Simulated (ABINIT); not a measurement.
CrN in ABINIT: the effect of potentials

CrN:

```
Cr N
1.0
     0.00000    2.19986    2.19986
     2.19986    0.00000    2.19986
     2.19986    2.19986    0.00000
Cr N
1 1
Direct
  0.75000 0.75000 0.75000
  0.00000 0.00000 0.00000
```

The cell comes from a database or a generator and needn't be the stable form of this composition.

Alike in all runs:

| Quantity | Value |
| --- | --- |
| Program | ABINIT 10.8.3 (patched build) |
| Task | single point |
| Functional | PBEsol |
| k mesh | 10 × 10 × 10 |
| Occupations | fermi-dirac, width 0.05 eV |
| Spin | collinear spin, ferromagnetic start |
| Starting moments | [3.0, 0.0] μB |

| potentials | cutoff | pressure (GPa) | moment (μB) |
| --- | --- | --- | --- |
| PseudoDojo NC SR PBEsol v0.4.1 standard | 1279 eV | ? | ? |
| PseudoDojo NC SR PBEsol v0.4 stringent | 1633 eV | -9.4 | 1.88 |
| JTH PAW PBE v2.0 | 707 eV | -9.3 | 1.87 |

Task: What does the run with potentials PseudoDojo NC SR PBEsol v0.4.1 standard give?

Result: Pressure -8.3 GPa; moment 1.95 μB.

Caveats: a cell with one magnetic atom can't hold antiferromagnetic order, which such compounds often take; the PAW data sets were made with another functional, which shifts forces and pressure a little (some runs).

Cost: 3 timed runs behind this (PBEsol single point; inputs of 2 atoms) needed 1.8 to 5.7 min of wall time each, on one thread of Intel Xeon Platinum 8488C (Sapphire Rapids). Launch command: `abinit run.abi > log 2>&1`. The hosts were shared with other jobs.
